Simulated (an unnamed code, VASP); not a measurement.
# One calculation of SnGe3, two programs

```
CELL_PARAMETERS angstrom
-2.15251 2.15251 4.38952
2.15251 -2.15251 4.38952
2.15251 2.15251 -4.38952
ATOMIC_POSITIONS crystal
Sn 0.00000 0.00000 0.00000
Ge 0.50000 0.50000 0.00000
Ge 0.25000 0.75000 0.50000
Ge 0.75000 0.25000 0.50000
```

Change from the starting cell: volume scaled by 0.96.

Alike in both runs: task single point; functional PBE; k mesh 9 × 9 × 9; occupations fermi-dirac, width 0.05 eV; no spin polarisation.

```csv
,VASP,unnamed code
version,VASP 6.6.1,unnamed code
potentials or method,"VASP PAW PBE potentials, release 64 (Sn_d, Ge_d)",unnamed-code PAW
plane-wave cutoff (eV),520,420
valence electrons in the cell,56,56
```

```tsv
	VASP	unnamed code	unnamed code less VASP
gap on the k mesh at the Fermi level (eV)	none	none	-
pressure (GPa)	4.1	4.1	0.00
largest component of the traceless stress (GPa)	0.58	0.57	-0.004
```

A gap of «none» marks a metal or a gap that the smearing closes.

Time and hardware:

- unnamed code: 9.8 s of wall time on 2 threads of an Intel Xeon at 2.5 GHz (Skylake/Cascade Lake), started by `dft run input.yaml --threads 2 --pin off --max-ram 5120MiB --backend cpu --events-out ev --progress --plain --runs-dir out`.

Each time is that of a single run on a shared host, so it is rough. A time includes anything else that the run computed. The unnamed code was a development build. These times show the scale of the cost.
